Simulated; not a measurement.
A run of the program:

Contents of input:

```
crystal:
  lattice:
    - [3.254, 0.0, 0.0]
    - [0.0, 3.254, 0.0]
    - [0.0, 0.0, 3.254]
  atoms:
    - { symbol: Au, position: [0.0, 0.0, 0.0] }
    - { symbol: Ti, position: [0.5, 0.5, 0.5] }
hamiltonian:
  xc: { exchange: pbe, correlation: pbe, exx: { coeff: 0.25, omega: 0.3 } }
  pseudopotentials: { kind: paw }
kpoints:
  mp_grid: { grid: [4, 4, 4] }
scf:
  occupations: { method: fermi_dirac, width: 0.05 }
output:
  forces: true
  stress: true
  eigenvalues: true
  write_density: true
  write_potential: true
  elf: true
  volumetric_format: npy
relax:
  f_tol: 0.01
  max_steps: 40
  cell: { stress_tol: 0.05 }
```

Hardware: 1 × NVIDIA H100 80GB HBM3 with 2 threads of AMD EPYC 7R13 Processor (Zen 3) (shared host).

Problem. How long does it take, and how much memory?

Solution. It took 29 s on 1 × NVIDIA H100 80GB HBM3 with 2 threads of AMD EPYC 7R13 Processor (Zen 3) (shared host), peak memory 1.6 GiB. Counts: scf iterations 90, plane waves 691, k points 10, bands 20, ion steps 5.
